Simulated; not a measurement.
A plane-wave DFT run (scalar-relativistic PAW potentials unless the input names others): input and command.

```yaml
crystal:
  lattice:
    - [2.6234813799, -2.5669048168, 0.0]
    - [2.6234813799, 2.5669048168, 0.0]
    - [0.0, 0.0, 4.141818]
  atoms:
    - { symbol: H, position: [0.8961196953, -0.0104715647, 0.140940851] }
    - { symbol: H, position: [0.45329563, 0.54670437, 0.43149111] }
    - { symbol: H, position: [0.54670437, 0.45329563, 0.56850889] }
    - { symbol: H, position: [0.04670437, 0.95329563, 0.93149111] }
basis:
  ecutwfc: 420
kpoints:
  mp_grid: { grid: [6, 6, 6], kspacing: 0.3 }
hamiltonian:
  xc: lda
scf:
  occupations: { method: gaussian, width: 0.05 }
  max_iter: 75
output:
  forces: true
  eigenvalues: true
  stress: true
```

```bash
dft run input.yaml --threads 1 --pin off --max-ram 1228MiB --backend cpu --events-out ev --progress --plain --runs-dir out
```

Q: What is wrong with this input?

A: The program refuses it, because of a mesh typed together with a spacing (kpoints.mp_grid.kspacing: not typed → 0.3). Without that key it is accepted.

Abridged log:
```
Error: invalid value for `kpoints.mp_grid.kspacing`: mutually exclusive with `grid` — set one or the other
```